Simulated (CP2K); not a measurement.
The system is LiO.

```
O Li
1.0
     2.53812    0.00000    0.00000
     0.00000    2.53812    0.00000
     0.00000    0.00000    2.53812
O Li
1 1
Direct
  0.00000 0.00000 0.00000
  0.50000 0.50000 0.50000
```

The cell comes from a database or a generator and needn't be the stable form of this composition.

Base run:

```yaml
Program: CP2K 2026.2
Functional: PBE
Potentials_or_basis: POTENTIAL_UZH O GTH-PBE-q6, Li GTH-PBE-q3; TZVP-MOLOPT-PBE-GTH basis
Density_cutoff: 8163 eV
k_mesh: 10 × 10 × 10
Occupations: gaussian, width 0.1 eV
Spin: no spin polarisation
```

Its results: band gap on the k mesh none (metal or under the smearing width); pressure -3.8 GPa.

Question: The run is repeated on the same cell with these changes: functional from PBE to PBEsol. What comes out?

Answer: Band gap on the k mesh none (metal or under the smearing width); pressure -7.4 GPa.

PBEsol binds more tightly than PBE, so the same cell stands under less pressure.

Caveats: the basis of atomic orbitals isn't converged, which shifts pressures, moduli and gaps; an odd number of electrons without spin polarisation forces a metal; a magnetic or distorted state may lie lower; the potentials were made for another functional, which shifts forces and pressure (some runs).

Wall-clock times with 2 atoms in the input: PBE single point, 62 s; PBEsol single point, 82 s. They ran on one thread of Intel Xeon at 2.7 GHz. Launch command: `OMP_NUM_THREADS=1 cp2k.psmp -i lio_scf.inp -o lio_scf.out`. Each time covers all that its run computed. The hosts were shared with other jobs.
